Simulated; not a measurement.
LuNiC2:

```
Lu Ni C
1.0
     3.44770    0.00000    0.00000
     0.00000    2.22836    2.95700
     0.00000   -2.22836    2.95700
Lu Ni C
1 1 2
Direct
  0.00000 0.99823 0.99823
  0.50000 0.38891 0.38891
  0.50000 0.54479 0.85307
  0.50000 0.85307 0.54479
```

The cell is a database's computed one.

| Quantity | Value |
| --- | --- |
| Program | unnamed code |
| Task | single point |
| Functional | PBEsol |
| Potentials or basis | all-electron LAPW, scalar-relativistic |
| Cutoff | 563 eV (chosen from the basis error) |
| Basis error allowed | 0.001 eV/atom |
| k mesh | 8 × 8 × 8 |
| Occupations | fermi-dirac, width 0.05 eV |
| Spin | collinear spin, ferromagnetic start |
| Starting moments | [0.0, 1.0, 0.0, 0.0] μB |

On this cell: pressure -2.4 GPa; largest force 0.163 eV/Å; net moment 0.00 μB per cell; band gap on the k mesh none (metal or under the smearing width).

The same run follows on a disturbed copy (atoms moved at random, drawn with an rms of 0.05 Å):

```
CELL_PARAMETERS angstrom
3.44770 0.00000 0.00000
0.00000 2.22836 2.95700
0.00000 -2.22836 2.95700
ATOMIC_POSITIONS crystal
Lu 0.99549 0.99818 0.99903
Ni 0.49866 0.37728 0.39891
C 0.50260 0.54190 0.83694
C 0.49052 0.87024 0.54322
```

Q: What does the disturbed cell give?

A: The energy (extrapolated to zero smearing) moves by +37.4 meV/atom; pressure -1.5 GPa; largest force 2.096 eV/Å; net moment 0.00 μB per cell; band gap on the k mesh none (metal or under the smearing width).

Forces in eV/Å, atoms in the order of the input:
```
Lu   0.020 -0.101 -0.042
Ni  -0.062  2.095  0.048
C   -0.124 -0.378  1.187
C    0.166 -1.617 -1.193
```

Stress tensor (GPa, compression positive):
```
-2.36  0.27  0.15
 0.27 -1.82  1.69
 0.15  1.69 -0.33
```

Caveats: spin-orbit coupling is left out, which moves the levels of the heavy elements; the starting moments weren't kept.

Timing: of two timed runs behind this (PBEsol single point; inputs of 4 atoms), the shorter took 3.1 min of wall time and the longer 7.7 min, on 4 threads of Arm Neoverse V2. Launch command: `dft run input.yaml --threads 4 --pin off --max-ram 12288MiB --backend cpu --events-out ev --progress --plain --runs-dir out`. The hosts were shared, so the times are rough. The program was a development build.
